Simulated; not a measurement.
**SrLiAl3N4: ⁸⁷Sr nuclear quadrupole resonance**

Cell: a Materials Project structure (computed, not necessarily an observed phase).

Space group P-1 (No. 2); a = 5.8849, b = 7.5308, c = 9.9985 Å, α = 83.58°, β = 76.82°, γ = 79.55°.

```
site  Wyckoff  site symmetry       x       y       z
 Li1       2i              1  0.5327  0.6745  0.8875
 Li3       2i              1  0.7906  0.8201  0.3559
 Sr5       2i              1  0.9975  0.8653  0.8737
 Sr7       2i              1  0.9762  0.6165  0.6283
 Al9       2i              1  0.4480  0.0457  0.8766
Al11       2i              1  0.8244  0.0590  0.6023
Al13       2i              1  0.8319  0.2915  0.8521
Al15       2i              1  0.1789  0.4428  0.9000
Al17       2i              1  0.5309  0.4382  0.6246
Al19       2i              1  0.4358  0.7963  0.6330
 N21       2i              1  0.6512  0.1319  0.9711
 N23       2i              1  0.6263  0.6449  0.4961
 N25       2i              1  0.6137  0.9163  0.7202
 N27       2i              1  0.8492  0.0691  0.4077
 N29       2i              1  0.1692  0.2047  0.8560
 N31       2i              1  0.8380  0.5226  0.9116
 N33       2i              1  0.8020  0.2906  0.6673
 N35       2i              1  0.3409  0.5903  0.7611
```

One atom of each set is listed.

All values are calculated (DFT, PBE, plane waves and PAW, scalar-relativistic, 420 eV cutoff, Γ-centred 5×4×3 k-points, Fermi–Dirac smearing 0.02 eV), not measured.

⁸⁷Sr: I = 9/2, Q = 305.0 mb (year-2017 value). Static lattice, zero field.

**Question.** At which frequencies do the ⁸⁷Sr NQR lines lie?

**Answer.** For I = 9/2 and η = 0 the lines are |C_Q|/24 times 1, 2, 3 and 4; η shifts the lowest up most. At large η the states mix, and weaker lines appear at sums of the main ones; lines under 5 % of the strongest are left out.

```
site  atoms  V_zz (10²¹ V/m²)  C_Q (MHz)     η        line frequencies (MHz)
 Sr5      2              5.22       38.5  0.94  3.82, 4.06, 5.61, 5.93, 7.88
 Sr7      2              7.11       52.4  0.52  4.09, 4.99, 6.20, 8.55, 9.09
```

Without spin–orbit coupling (the program notes it for Sr) the gradients can shift by some per cent, and by up to a factor of two, as the program warns.

Time and hardware: the run behind this (36 atoms in its input) needed 3.7 min (wall time) on one thread of AMD EPYC 7R43 (Zen 3). Command: `dft run input.yaml --threads 1 --pin off --max-ram 2560MiB --backend cpu --events-out ev --progress --plain --runs-dir out`. The host was shared with other jobs. The program was a development build.
